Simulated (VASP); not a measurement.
Set up this calculation in VASP 6.6.1, as the native input.

```yaml
Task: single point
Functional: PBE
Potentials_or_basis: VASP PAW PBE potentials, release 64 (Mn_pv, S)
Cutoff: 520 eV
k_mesh: 10 × 10 × 10
Occupations: gaussian, width 0.05 eV
Spin: no spin polarisation
Dipole_correction: no
Further_INCAR_settings: ALGO = Fast; EDIFF = 1e-06; NBANDS = 16
```

The structure of MnS (Browneite) lies in POSCAR:

```
MnS
1.0
    0.0000000000      2.4887531611      2.4887531611
    2.4887531611      0.0000000000      2.4887531611
    2.4887531611      2.4887531611      0.0000000000
Mn S
1 1
Direct
    0.0000000000      0.0000000000      0.0000000000
    0.2500000000      0.2500000000      0.2500000000
```

One way to write it, as run:

INCAR

```
SYSTEM = MnS
ALGO = Fast
EDIFF = 1E-6
ENCUT = 520
GGA = PE
ISIF = 2
ISMEAR = 0
LASPH = .True.
LCHARG = .False.
LREAL = .False.
LWAVE = .False.
NBANDS = 16
NELM = 100
PREC = Accurate
SIGMA = 0.05
```

KPOINTS

```
k-points
0
Gamma
  10 10 10
  0 0 0
```

Potentials or basis: VASP PAW PBE potentials, release 64 (Mn_pv, S).

Command:

```bash
$ cat potpaw_PBE.64/Mn_pv/POTCAR potpaw_PBE.64/S/POTCAR > POTCAR
$ mpirun -np 1 vasp_std > vasp.out
```

It gave:

The pressure is 0.6 GPa and the band gap on the k mesh is none (metal or under the smearing width).

Caveat: the run has no spin polarisation; semilocal functionals often make such compounds metallic where correlation or magnetic order opens a gap, which also shifts bond lengths.

Run time: 26 s on 1 thread of Intel(R) Xeon(R) Platinum 8259CL CPU @ 2.50GHz (Skylake/Cascade Lake), with other jobs on the host, peak memory 0.16 GiB.
